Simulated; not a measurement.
# BiTe3 (R3m): single point with PBE0

Aim: the single point of BiTe3 with PBE0.

Program: an electronic-structure code. These are calculated values, not measurements. Logs are shortened: lines on timing, memory, paths and dates and some standing lists are left out, and cuts for length are marked.

## Step 1: Starting point

It takes space group R3m (No. 160, trigonal). Conventional cell: a = 4.317 Å, b = 4.317 Å, c = 24.875 Å, α = 90.00°, β = 90.00°, γ = 120.00°. Around Bi (site symmetry 3m) lie 6 Te at 3.18 to 3.22 Å. Around Te (site symmetry 3m) lie 3 Bi at 3.18 Å and 3 Te at 3.27 Å. Te (site symmetry 3m) is surrounded by 3 Bi at 3.22 Å and 3 Te at 3.30 Å. Te (site symmetry 3m) has 6 Te at 3.27 to 3.30 Å as nearest neighbours.

The cell comes from a database or a generator and needn't be the stable form of this composition.

## Step 2: Single point, PBE0

Contents of input:

```
crystal:
  lattice:
    - [2.1583991894, 1.246152353, 8.2915284248]
    - [-2.1583991894, 1.246152353, 8.2915284248]
    - [0.0, -2.492304706, 8.2915284248]
  atoms:
    - { symbol: Bi, position: [0.607435, 0.607435, 0.607435] }
    - { symbol: Te, position: [0.19482, 0.19482, 0.19482] }
    - { symbol: Te, position: [0.022723, 0.022723, 0.022723] }
    - { symbol: Te, position: [0.776523, 0.776523, 0.776523] }
hamiltonian:
  xc: pbe0
  pseudopotentials: { kind: paw }
kpoints:
  mp_grid: { grid: [6, 6, 6] }
scf:
  occupations: { method: fermi_dirac, width: 0.05 }
output:
  forces: true
  stress: true
  eigenvalues: true
```

Potentials or basis: built-in PAW.

What it wrote:

```text
Warning: output.stress: scf.convergence.dr2_threshold = 1e-7 eV (the SCF's general default) is looser than the 4e-10 eV advised for a printed stress (1e-10 eV for each atom of the cell: 4). What an SCF threshold leaves in a stress goes as its square root, and in the free energy as the threshold itself, and one threshold admits the most on a small cell: of the crystals measured, under no hybrid functional and no lock of the moments, on runs that ended without the residual-converged pass, on stresses that held no estimate of that error, the worst erred by over 100 MPa in a component at 1e-7 eV an atom and by under 5 at 1e-10. Set scf.convergence.dr2_threshold to 4e-10 eV or tighter. The threshold is an SCF's pass mark: one that does not reach it within its budget of iterations ends unconverged, or closes short of it on a stop that the run arms, and scf.convergence.dr2_threshold's page says what that costs each kind of run
Warning: output.stress: scf.exx.energy_threshold = 1e-6 eV is looser than the 4e-8 eV advised for a stress under a hybrid functional (1e-8 eV for each atom of the cell: 4). Every SCF of the exchange loop can meet its threshold on dr2 while the loop round them stops early: no threshold on dr2 bounds what that leaves in the stress. Set scf.exx.energy_threshold to 4e-8 eV or tighter. The threshold is the loop's pass mark: a loop that does not reach it within its budget of cycles ends unconverged, and scf.exx.energy_threshold's page has the law
basis.fft_grid_basis auto: the FFT boxes are laid along the combinations [[1, 0, -1], [0, 1, -1], [0, 0, 1]] of the cell's own vectors, 4.317, 4.317 and 8.658 Å long. The dense box has 30×30×60 points. Along the cell's own vectors, as sized, it would have 60×60×60, 4.00 times as many. Of the 6 symmetry operations that the crystal satisfies within crystal.symmetry.tolerance (time reversal apart; of a slab, those that keep its plane) the dense box along the cell's own vectors carries 6, and the one as laid loses 4 of those. basis.fft_grid_basis: typed keeps the cell's own vectors: state it where this run's energies or levels are differenced outside the engine with another run's, or held beside a run that keeps those vectors.
GPUs: using 1 of 1 available (devices: 1).
Engine: dft, x86_64-unknown-linux-gnu
Pseudopotentials: kind: paw
Pseudopotential: Bi, paw, valence charge 15, recommended cutoff 420 eV (normal), Bi.paw
Pseudopotential: Te, paw, valence charge 16, recommended cutoff 420 eV (normal), Te.paw
Functional definition: PBE0
  parameter a = 0.25
  parameter kappa = 0.804
  parameter beta = 0.06672455060314922
  exchange = (1 - a)*pbe_x(kappa = kappa, mu = beta*pi^2/3) + a*exact_x
  correlation = pbe_c(beta = beta)
device memory: the entry about to start is reckoned to put 1.8 GiB on a device that reports 68.3 GiB free (of which the cap on the GPU budget leaves the run 18.0 GiB)
GPU FFT provider: cuFFT
GPU libraries: cuBLAS 13.8.2, cuFFT 12.4.0, cuSOLVER 12.3.4
Crystal: 4 atoms, lattice volume = 133.810 Å³
Basis set: ecut = 420 eV, 2595 PW (Γ), FFT grids on a1−a3, a2−a3, a3, exchange–correlation on 60×60×120 points (8 copies of the dense FFT grid, shifted against one another)
Bands: 38, of which v1, the nominal top of the filled ones, is band 32 counted from 1 (31 counted from 0)
Symmetry: 6 space group operations
Space group: R3m (ITA 160), of the structure as read, at distance tolerance 5.1e-5 Å
k-points: 32 of 216 (time reversal used)
Non-local potential: Bi, projectors of the file, l = 0: 2, l = 1: 2, l = 2: 2, l = 3: 2
Non-local potential: Te, projectors of the file, l = 0: 2, l = 1: 2, l = 2: 2, l = 3: 2
PAW form: soft (Blöchl's): semilocal exchange-correlation on the pseudo side does not see the compensation charge
PAW frozen core: Bi, regenerated for the run's functional, and the local potential with it (the file was generated under x = pbe(κ = 0.804, μ = 0.2195149727645171), c = pbe(β = 0.06672455060314922))
PAW frozen core: Te, regenerated for the run's functional, and the local potential with it (the file was generated under x = pbe(κ = 0.804, μ = 0.2195149727645171), c = pbe(β = 0.06672455060314922))
PAW one-centre angular grid: Bi, 590 points (default); XC on 64 Gauss nodes
PAW one-centre angular grid: Te, 590 points (default); XC on 64 Gauss nodes
Initial density: superposition of atomic densities (neutral atoms: chi_scale 0, normalization atom), corrected by the library's trained network
Initial wavefunctions: pseudopotential atomic-orbital guess
GPU buffer pool allocated for 54000 grid points (all kernels)
GPU transforms: local potential and band sums: pruned to the plane-wave sphere, on 30×30×60
Functional: x = pbe(κ = 0.804, μ = 0.2195149727645171), c = pbe(β = 0.06672455060314922), warm-up for x = 0.75 pbe(κ = 0.804, μ = 0.2195149727645171) + 0.25 exact, c = pbe(β = 0.06672455060314922)
SCF iter   1: F=—  HF=-33336.226295 eV  |F-HF|=—  |Δ(HF+E_count)|=         —  Δρ=1.96e-3  dr2=2.40e-2  ethr=1.77e-3  ⟨swp⟩=10.0  Hψ=4942  notcnv=0
preconditioner: auto → Kerker (q_TF=auto, 2.406 Å⁻¹)  [metal: Δε(μ)=0.016 eV  Ē_g=8.315 eV  σ=0.050 eV  W_gap=0.08  n_scr=30 (ndim 8)  ℏωp=15.4 eV  f_vac=0.014  D(μ)=3.17/eV (n_scr^D=22)]
SCF iter   2: F=—  HF=-33336.226683 eV  |F-HF|=—  |Δ(HF+E_count)|=   3.88e-4  Δρ=1.17e-3  dr2=9.56e-3  ethr=3.80e-5  ⟨swp⟩=4.8  Hψ=2747  notcnv=0  defer=24
iter 3 solved again at ethr=7.54e-7 eV; its pass at ethr=1.52e-5 eV (dr2=4.75e-4 eV) is discarded
SCF iter   3: F=—  HF=-33336.226360 eV  |F-HF|=—  |Δ(HF+E_count)|=   3.23e-4  Δρ=3.14e-4  dr2=4.44e-4  ethr=7.54e-7  ⟨swp⟩=3.2  Hψ=5017  notcnv=0  defer=3
SCF iter   4: F=—  HF=-33336.226337 eV  |F-HF|=—  |Δ(HF+E_count)|=   2.33e-5  Δρ=1.65e-4  dr2=1.19e-4  ethr=7.05e-7  ⟨swp⟩=2.7  Hψ=2287  notcnv=0  defer=3
SCF iter   5: F=—  HF=-33336.226339 eV  |F-HF|=—  |Δ(HF+E_count)|=   2.10e-6  Δρ=6.67e-5  dr2=1.73e-5  ethr=1.89e-7  ⟨swp⟩=3.4  Hψ=2527  notcnv=0  defer=2
SCF iter   6: F=—  HF=-33336.226342 eV  |F-HF|=—  |Δ(HF+E_count)|=   2.41e-6  Δρ=2.53e-5  dr2=2.36e-6  ethr=2.75e-8  ⟨swp⟩=3.2  Hψ=2816  notcnv=0  defer=2
[... 67 lines left out ...]
SCF iter  16: F=-33346.893444 eV  HF=-33346.893444 eV  |F-HF|=6.55e-11  |Δ(HF+E_count)|=    0.00e0  Δρ=1.05e-7  dr2=8.57e-11  ethr=1.00e-12  ⟨swp⟩=2.1  Hψ=2247  notcnv=0
SCF 4 converged in 16 iterations: F = -33346.893444 eV  dr2 = 8.57e-11
  Residual-converged pass: ⟨swp⟩=5.0  Hψ=4530  notcnv=0  max |occ|·‖R‖ = 9.3e-9 eV (tolerance 1.0e-8 eV)  dr2=8.09e-11  dr2_onsite=2.09e-12  max |Δocc| = 2.3e-13
hybrid outer 3: dexx = +9.880e-4 eV, tail = 1.62e-4 eV, Δε = 9.42e-2 eV (about 5.13e-3 eV left of the loop's levels), ΔF = 4.64e-3 eV/Å (tail 5.28e-3)
GPU FFT provider: cuFFT
GPU libraries: cuBLAS 13.8.2, cuFFT 12.4.0, cuSOLVER 12.3.4
GPU buffer pool allocated for 54000 grid points (all kernels)
GPU transforms: local potential and band sums: pruned to the plane-wave sphere, on 30×30×60
Exchange kernel: α = 0.2500, full range, Wigner–Seitz truncation, v(0) = 30632.0770 eV·Å³, q-mesh 6×6×6, nearest image of the exchange supercell L = 25.90 Å, pair-density grid 25×25×60, without the augmentation charges, whose exchange is taken in its separable form by FFT convolution over the k-point mesh (the finest that the files' search goes to), smooth part of the exact exchange by density-matrix convolution in up to 11.89 GiB of GPU memory as planned if the GPU has room (build and FFT work areas not counted)
Frozen-core exchange: fock
SCF iter   1: F=—  HF=-33346.893456 eV  |F-HF|=—  |Δ(HF+E_count)|=         —  Δρ=1.06e-6  dr2=4.26e-8  ethr=2.48e-9  ⟨swp⟩=5.3  Hψ=2559  notcnv=0
preconditioner: auto → none  [insulator: Δε(μ)=0.185 eV  Ē_g=9.993 eV  σ=0.050 eV  W_gap=0.67  n_scr=30 (ndim 8)  ℏωp=15.4 eV  f_vac=0.015  D(μ)=0.46/eV (n_scr^D=2)]
SCF iter   2: F=—  HF=-33346.893456 eV  |F-HF|=—  |Δ(HF+E_count)|=   9.93e-8  Δρ=1.02e-6  dr2=1.96e-8  ethr=3.30e-12  ⟨swp⟩=4.7  Hψ=3225  notcnv=0  defer=3
SCF iter   3: F=—  HF=-33346.893456 eV  |F-HF|=—  |Δ(HF+E_count)|=   8.59e-8  Δρ=2.09e-6  dr2=6.12e-8  ethr=3.06e-12  ⟨swp⟩=4.7  Hψ=3647  notcnv=0  defer=2  recentre
SCF iter   4: F=-33346.893456 eV  HF=-33346.893456 eV  |F-HF|=2.76e-10  |Δ(HF+E_count)|=   1.21e-8  Δρ=3.72e-7  dr2=4.37e-10  ethr=3.06e-12  ⟨swp⟩=4.4  Hψ=3541  notcnv=0
SCF 5 converged in 4 iterations: F = -33346.893456 eV  dr2 = 4.37e-10
  Residual-converged pass: ⟨swp⟩=4.0  Hψ=3311  notcnv=0  max |occ|·‖R‖ = 2.6e-7 eV (tolerance 2.7e-7 eV)  dr2=4.39e-10  dr2_onsite=7.24e-12  max |Δocc| = 2.1e-13
hybrid outer 4: dexx = +5.148e-7 eV, tail = 1.44e-7 eV, Δε = 2.86e-3 eV (about 3.30e-4 eV left of the loop's levels), ΔF = 1.45e-4 eV/Å (tail 1.46e-4)
GPU FFT provider: cuFFT
GPU libraries: cuBLAS 13.8.2, cuFFT 12.4.0, cuSOLVER 12.3.4
GPU buffer pool allocated for 54000 grid points (all kernels)
GPU transforms: local potential and band sums: pruned to the plane-wave sphere, on 30×30×60
Exchange kernel: α = 0.2500, full range, Wigner–Seitz truncation, v(0) = 30632.0770 eV·Å³, q-mesh 6×6×6, nearest image of the exchange supercell L = 25.90 Å, pair-density grid 25×25×60, without the augmentation charges, whose exchange is taken in its separable form by FFT convolution over the k-point mesh (the finest that the files' search goes to), smooth part of the exact exchange by density-matrix convolution in up to 11.89 GiB of GPU memory as planned if the GPU has room (build and FFT work areas not counted)
Frozen-core exchange: fock
SCF iter   1: F=—  HF=-33346.893456 eV  |F-HF|=—  |Δ(HF+E_count)|=         —  Δρ=4.01e-7  dr2=6.22e-10  ethr=7.18e-12  ⟨swp⟩=8.2  Hψ=2959  notcnv=0
preconditioner: auto → none  [insulator: Δε(μ)=0.188 eV  Ē_g=9.993 eV  σ=0.050 eV  W_gap=0.68  n_scr=30 (ndim 8)  ℏωp=15.4 eV  f_vac=0.015  D(μ)=0.46/eV (n_scr^D=2)]
SCF iter   2: F=-33346.893456 eV  HF=-33346.893456 eV  |F-HF|=1.24e-9  |Δ(HF+E_count)|=  1.16e-10  Δρ=3.41e-7  dr2=1.36e-9  ethr=1.00e-12  ⟨swp⟩=4.0  Hψ=2571  notcnv=0
SCF 6 converged in 2 iterations: F = -33346.893456 eV  dr2 = 1.36e-9
  Residual-converged pass: ⟨swp⟩=3.8  Hψ=2875  notcnv=0  max |occ|·‖R‖ = 2.7e-7 eV (tolerance 2.7e-7 eV)  dr2=1.37e-9  dr2_onsite=1.00e-11  max |Δocc| = 1.8e-13
hybrid outer 5: dexx = +1.243e-10 eV, tail = 6.62e-9 eV, Δε = 3.89e-5 eV (about 2.32e-4 eV left of the loop's levels), ΔF = 7.31e-5 eV/Å (tail 4.99e-4)
hybrid SCF converged: 5 outer / 35 inner (+10 warm-up), last move |dexx| = 1.24e-10 eV, tail = 6.62e-9 eV
Stability not checked: this state was not tested for a lower state beside it, because the functional holds exact exchange (a hybrid, or Hartree-Fock), whose exchange loop this test does not read (fock_operator; see scf.lower_state_search)
Free energy (F): -33346.893456 eV
Frozen-core exchange: fock
Harris-Foulkes:  -33346.893456 eV  (|F-HF|=1.24e-9)
Internal energy: -33346.888822 eV  (E = F + TS)
E sigma→0 (E₀):  -33346.891139 eV
Entropy (-TS):   -0.004634 eV (-1.159 meV/atom)
Fermi energy:    9.203101 eV
--- Per-component energies (eV) ---
  E_band       = -1036.993427
  E_kinetic    = 837.325381
  E_local      = -5198.215001  (includes V_loc(G=0)·N_el)
  E_nonlocal   = -372.848754
  E_hartree    = 2863.903534
  E_xc         = -402.904260
  E_vxc        = -351.196678  (∫ρ·V_xc dr)
  E_exx        = -195.029716  (= α·E_x^exact, valence–valence)
  E_paw        = -24585.622886  (= ΣΔE_a)
  E_vpaw       = -1289.804822  (= ΣTr[D̂ρ^β])
  E_aug_tail   = -0.001044  (compensation charges beyond the density's cutoff)
  E_ewald      = -6293.180410
  E_core_change = -0.315666  (= ΣΔE_core)
  E_smearing   = -0.004634  (= −TS)
  E_closure    = -0.000000  (closes the sum)
  Σ components = -33346.893456   (vs F -33346.893456, Δ=-7.28e-12)
--- Forces (eV/Å), atoms counted from 1 ---
  atom   1  Bi    -0.00000000     0.00000000    -0.03900537
  atom   2  Te     0.00000000    -0.00000000     0.19096783
  atom   3  Te    -0.00000000    -0.00000000    -0.09237576
  atom   4  Te    -0.00000000     0.00000000    -0.05960390
  max |Σ_I F_I| component: 1.72e-5 eV/Å
--- Stress (GPa, compression-positive) ---
       -1.837790       0.000000      -0.000000
        0.000000      -1.837790       0.000000
       -0.000000       0.000000      -2.549434
  P = ⅓ Tr σ = -2.0750 GPa (-20.750 kbar)
--- Band table (eV; the first three rows and the last of 32) ---
  k-point 0: bands = ["-31.1453", "-31.1381", "-31.1381", "-31.1239", "-31.1062", "-31.1062", "-31.0868", "-31.0868", "-31.0799", "-31.0634", "-31.0634", "-31.0187", "-31.0187", "-30.9925", "-30.9925", "-16.4832", "-16.4832", "-16.4742", "-16.4625", "-16.4625", "-6.1023", "-4.1068", "-3.8855", "-0.1733", "4.8223", "6.3294", "6.3294", "7.5999", "7.5999", "8.0288", "8.3815", "8.3815", "8.7935", "11.2881", "11.2881", "12.5767", "13.5170", "15.7896"]
  k-point 1: bands = ["-31.1447", "-31.1384", "-31.1373", "-31.1244", "-31.1052", "-31.1050", "-31.0875", "-31.0875", "-31.0799", "-31.0639", "-31.0627", "-31.0192", "-31.0187", "-30.9928", "-30.9923", "-16.4867", "-16.4822", "-16.4722", "-16.4630", "-16.4599", "-5.8318", "-4.0587", "-3.5749", "-0.6697", "4.9482", "5.5044", "5.7998", "5.9570", "6.4633", "6.8716", "8.9622", "9.6857", "10.4236", "11.6596", "11.7205", "11.9653", "14.0736", "14.8670"]
  k-point 2: bands = ["-31.1434", "-31.1389", "-31.1357", "-31.1252", "-31.1028", "-31.1014", "-31.0901", "-31.0890", "-31.0799", "-31.0650", "-31.0615", "-31.0200", "-31.0187", "-30.9934", "-30.9918", "-16.4938", "-16.4814", "-16.4703", "-16.4614", "-16.4533", "-5.0618", "-3.8381", "-3.0101", "-1.8198", "3.3822", "4.0416", "5.4873", "5.8528", "5.9607", "6.2997", "8.4945", "9.5269", "9.7285", "11.7122", "12.2383", "12.5385", "13.7700", "15.8666"]
  k-point 31: bands = ["-31.1453", "-31.1381", "-31.1381", "-31.1240", "-31.1063", "-31.1063", "-31.0868", "-31.0868", "-31.0799", "-31.0633", "-31.0633", "-31.0187", "-31.0187", "-30.9925", "-30.9925", "-16.4832", "-16.4832", "-16.4742", "-16.4625", "-16.4625", "-5.7150", "-5.3877", "-2.0620", "-1.3808", "5.9304", "6.3142", "6.5747", "6.5747", "6.9732", "6.9732", "8.9742", "8.9742", "10.7178", "11.0985", "11.0985", "11.2980", "14.7499", "15.5916"]
```

Wall time 80 s (1 × NVIDIA H100 80GB HBM3 with 2 threads of AMD EPYC 7R13 (Zen 3), shared host); peak memory 6.3 GiB.

What came out:

```yaml
Free_energy: -33346.8935 eV
Pressure: -2.1 GPa
Largest_force: 0.191 eV/Å
Band_gap_on_the_k_mesh: none (metal or under the smearing width)
```

Forces in eV/Å, atoms in the order of the input:
```
Bi   0.000  0.000 -0.039
Te   0.000  0.000  0.191
Te   0.000  0.000 -0.092
Te   0.000  0.000 -0.060
```

Caveat: spin-orbit coupling is left out, which moves the levels of the heavy elements; the PAW data sets come from PBE, with cores solved anew for the run's functional, which leaves a small shift of forces and pressure; the thresholds are loose for stress.
